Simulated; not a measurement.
Run this with the Python package of the program (0.2.0) and show what comes out.

Script `sr3asn_edit.py`:
```python
# -*- coding: utf-8 -*-
"""Keys set on an Input object, for Sr3AsN."""

import warnings

import dft

warnings.simplefilter("ignore", dft.DeckWarning)

structure = (
    dft.Lattice.of([5.09566939, 0.0, 0.0], [0.0, 5.09566939, 0.0], [0.0, 0.0, 5.09566939])
    .atom("Sr", [0.0, 0.5, 0.5])
    .atom("Sr", [0.5, 0.0, 0.5])
    .atom("Sr", [0.5, 0.5, 0.0])
    .atom("As", [0.0, 0.0, 0.0])
    .atom("N", [0.5, 0.5, 0.5])
)

job = (
    structure.calculation()
    .occupations(dft.OccupationsMethod.FIXED)  # no smearing
    .functional("lda")
    .basis(17 * dft.Ha)
    .kpoints(4, center="gamma")
    .band_table()
)
typed = job.input()
rows = []
for value in [2, 6, 12]:
    edited = typed.set(dft.key.scf.n_extra_bands, value)
    data = dft.Session.from_dict(edited).plan().execute().report
    rows.append((value, data["free_energy_ev"], data["n_iterations"], len(data["eigenvalues_ev"][0]) if "eigenvalues_ev" in data else 0))
print("   extra bands            F eV      iterations    bands listed")
for row in rows:
    print(f"{str(row[0]):>14s}  {row[1]:14.5f}  {row[2]:14d}  {row[3]:14d}")
print(edited.to_yaml())
```

Running `python sr3asn_edit.py` prints:
```text
   extra bands            F eV      iterations    bands listed
             2    -15485.33955               7              27
             6    -15485.33955               7              31
            12    -15485.33955               7              37
crystal:
  lattice:
    - [5.09566939, 0.0, 0.0]
    - [0.0, 5.09566939, 0.0]
    - [0.0, 0.0, 5.09566939]
  atoms:
    - { symbol: Sr, position: [0.0, 0.5, 0.5] }
    - { symbol: Sr, position: [0.5, 0.0, 0.5] }
    - { symbol: Sr, position: [0.5, 0.5, 0.0] }
    - { symbol: As, position: [0.0, 0.0, 0.0] }
    - { symbol: "N", position: [0.5, 0.5, 0.5] }
basis:
  ecutwfc: 462.593566181796
kpoints:
  mp_grid:
    grid: [4, 4, 4]
    shift: [0.0, 0.0, 0.0]
hamiltonian:
  xc: lda
scf:
  occupations:
    method: fixed
  n_extra_bands: 12
output:
  eigenvalues: true
```

Reading the output:
- Total energies depend on the potentials; only differences at equal settings carry meaning. A total without «per atom» is that of the whole cell that was run.
- This cell is a computed structure, which may not be the phase found in nature.
- Run time: 8.7 s on 1 thread of Arm Neoverse V1 (shared host), peak memory 0.42 GiB.
